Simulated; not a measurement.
# SnAs: levels with and without spin–orbit coupling

```
Sn As
1.0
     0.00000    2.84050    2.84050
     2.84050    0.00000    2.84050
     2.84050    2.84050    0.00000
Sn As
1 1
Direct
  0.00000 0.00000 0.00000
  0.50000 0.50000 0.50000
```

Atoms are numbered in the order listed.

The cell is COD entry 9008723, as deposited and not checked against the literature; nothing was relaxed. It differs from other determinations.

Levels of theory: DFT, PBE, all-electron LAPW, scalar-relativistic; DFT, PBE, all-electron LAPW, Dirac equation with spin-orbit coupling.

The runs use a Γ-centred 11×11×11 k mesh, Fermi–Dirac smearing of 0.05 eV, basis error target 0.5 meV/atom, no spin polarisation.

Levels between -4 and 2 eV, each run counted from its own valence-band top where it has a gap, else its Fermi level. Scalar levels are listed once for both spins; with the coupling every spinor state is counted. Levels near the edges of the range can cross them.

Task: At Γ (0.000, 0.000, 0.000) the scalar-relativistic levels are -2.57, -1.21 (×3). What are they with spin–orbit coupling?

Result: -2.56 (×2), -1.51 (×2), -1.06 (×4).

Task: At W (0.500, 0.250, 0.750) the scalar-relativistic levels are 0.87. What are they with spin–orbit coupling?

Result: 0.87 (×2).

Task: At K (0.375, 0.375, 0.750) the scalar-relativistic levels are -2.82, -1.89. What are they with spin–orbit coupling?

Result: -2.84 (×2), -1.88 (×2).

Run times: of two timed runs behind this (inputs of 2 atoms), the shorter needed 21 s of wall time and the longer 2.3 min, on one thread (processor not recorded). The program was a development build.
